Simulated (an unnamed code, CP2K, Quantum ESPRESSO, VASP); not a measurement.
**BaTiO3: 4 runs at one level of theory**

```
CELL_PARAMETERS angstrom
4.00600 0.00000 0.00000
0.00000 4.00600 0.00000
0.00000 0.00000 4.00600
ATOMIC_POSITIONS crystal
Ba 0.50000 0.50000 0.50000
Ti 0.00000 0.00000 0.00000
O 0.00000 0.00000 0.50000
O 0.00000 0.50000 0.00000
O 0.50000 0.00000 0.00000
```

Alike in all runs: task single point; functional PBEsol; k mesh 7 × 7 × 7; occupations fermi-dirac, width 0.05 eV; no spin polarisation; no spin-orbit coupling. Pressure is positive in compression and, in plane waves, holds the error of the finite cutoff.

| program and potentials | plane-wave cutoff (eV) | notes | pressure (GPa) |
| --- | --- | --- | --- |
| VASP, PBE PAW files Ba_sv, O, Ti_sv, 520 eV | 520 | potentials made for PBE | -2.82 |
| Quantum ESPRESSO, GBRV 1.5 PBEsol | 612 | - | -3.60 |
| unnamed code, all-electron LAPW, scalar-relativistic | - | - | -4.60 |
| CP2K, POTENTIAL_UZH Ba GTH-PBE-q10, Ti GTH-PBE-q12, O GTH-PBE-q6; TZVP-MOLOPT-PBE-GTH basis | - | atomic basis; potentials made for PBE | -2.36 |

The pressure spans -4.60 (unnamed code, all-electron LAPW, scalar-relativistic) to -2.36 GPa (CP2K, POTENTIAL_UZH Ba GTH-PBE-q10, Ti GTH-PBE-q12, O GTH-PBE-q6; TZVP-MOLOPT-PBE-GTH basis), with all-electron results at -4.60. Rows in atomic bases carry the error of their basis and grid, which can be large.

The functional is the same throughout but for its coding, so the spread measures potentials, basis and numerics; runs on potential files found faulty are left out.

All four runs put the cubic cell under tension, so at this level of theory the undistorted perovskite would contract from the chosen lattice constant. The sign is robust to the choice of program, but the size of the contraction is much less certain. PBEsol's reduced gradient enhancement of exchange generally favours denser solids than PBE does, and the stiff Ti–O framework turns a small lattice mismatch into a pressure of several GPa.

The two runs with potentials made for PBE show the weakest tension, while the GBRV result at -3.60 GPa lies closer to the all-electron value. This may reflect inconsistent core–valence exchange, though differences in potential construction and basis could produce the same order.

The tension belongs to the centrosymmetric structure. Off-centring of Ti, driven by mixing of O 2p with empty Ti 3d states, couples to strain and usually expands the cell, so the preferred volume of the ferroelectric phases cannot be inferred from these pressures.

Run times:

- VASP: started by `mpirun -np 2 vasp_std > vasp.out`.
- unnamed code: 9.2 s of wall time on 4 threads of an Arm Neoverse V2, started by `dft run input.yaml --threads 4 --pin off --max-ram 12288MiB --backend cpu --events-out ev --progress --plain --runs-dir out`.
- CP2K: started by `OMP_NUM_THREADS=1 mpirun -n 4 cp2k.psmp -i batio3_scf.inp -o batio3_scf.out`.

Timed once on a host shared with other jobs, which can slow it. A time includes anything else that the run computed. The unnamed code was a development build. Quantum ESPRESSO was version 7.5.
